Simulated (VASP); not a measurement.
Write the native input for VASP 6.6.1 that does the following.

```yaml
Task: single point
Functional: PBEsol
Potentials_or_basis: VASP PAW PBE potentials, release 64 (Ba_sv_GW, N_GW, H_GW)
Cutoff: 550 eV
k_mesh: 8 × 8 × 8
Occupations: gaussian, width 0.05 eV
Spin: no spin polarisation
Further_INCAR_settings: ALGO = Normal; EDIFF = 1e-06; NBANDS = 21
```

The structure of Ba2HN lies in POSCAR:

```
Ba2HN
1.0
    2.0130000000      1.1622060919      6.8310000000
   -2.0130000000      1.1622060919      6.8310000000
    0.0000000000     -2.3244121838      6.8310000000
Ba N H
2 1 1
Cartesian
    0.0000000000      0.0000000000     15.5738602800
    0.0000000000      0.0000000000      4.9191397200
    0.0000000000      0.0000000000     10.2465000000
    0.0000000000      0.0000000000      0.0000000000
```

These files were run (other wordings do the same):

INCAR

```
PREC = Accurate ; ENCUT = 550
EDIFF = 1E-6 ; ISMEAR = 0
SIGMA = 0.05 ; LREAL = False
LASPH = True ; NELM = 80
ALGO = Normal ; ISIF = 2
LWAVE = False ; LCHARG = True
GGA = PS ; LELF = True
LVHAR = True ; NBANDS = 21
```

KPOINTS

```
Automatic mesh
0
Gamma
  8 8 8
```

Potentials or basis: VASP PAW PBE potentials, release 64 (Ba_sv_GW, N_GW, H_GW).

Command:

```console
$ cat potpaw_PBE.64/Ba_sv_GW/POTCAR potpaw_PBE.64/N_GW/POTCAR potpaw_PBE.64/H_GW/POTCAR > POTCAR
$ mpirun -np 1 vasp_std > vasp.out
```

It gave:

```yaml
Pressure: -1.9 GPa
Largest_force: 0.211 eV/Å
Band_gap_on_the_k_mesh: 1.00 eV, indirect (least direct gap 1.32 eV)
```

Caveat: the PAW data sets were made with another functional, which shifts forces and pressure a little; spin-orbit coupling is left out, which moves the levels of the heavy elements.

It took 10 min on 1 thread of Intel(R) Xeon(R) Platinum 8259CL CPU @ 2.50GHz (Skylake/Cascade Lake), with other jobs on the host, peak memory 0.51 GiB.
